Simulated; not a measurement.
Runs of the program on BeB2. It takes space group P6/mmm (No. 191, hexagonal). The conventional cell has a = 2.930 Å, b = 2.930 Å, c = 2.877 Å, α = 90.00°, β = 90.00°, γ = 120.00°. Around B (site symmetry -6m2) lie 3 B at 1.69 Å. Be (site symmetry 6/mmm) has 12 B at 2.22 Å as nearest neighbours. The cell comes from a database or a generator and needn't be the stable form of this composition.

```csv
share of exact exchange,gap on the mesh (eV),pressure (GPa)
0.4,none,-3.0
0.25,none,-2.1
0.3,none,(a)
0.5,none,-3.6
```

Alike in all rows: task single point; level HSE06 form with a typed share of exact exchange; potentials or basis built-in PAW; no spin polarisation; cell as given; k mesh 5 × 5 × 5; cutoff (eV) 420; smearing fermi-dirac 0.05 eV; the mesh is coarse, so values aren't converged.

Q: Estimate the missing entries.

A: (a) -2.4.

Caveats: all runs use coarse meshes; the PAW data sets come from PBE, with cores solved anew for the run's functional, which leaves a small shift of forces and pressure; the thresholds are loose for stress.

A gap of «none» marks a metal or a gap under the smearing width.

Run times: 4 timed runs behind this (inputs of 3 atoms) took 6.5 to 8.7 s of wall time each, on 2 threads of Intel Xeon at 2.7 GHz. Launch command: `dft run input.yaml --threads 2 --pin off --max-ram 5632MiB --backend cpu --events-out ev --progress --plain --runs-dir out`. The hosts were shared, so the times are rough. The program was a development build.
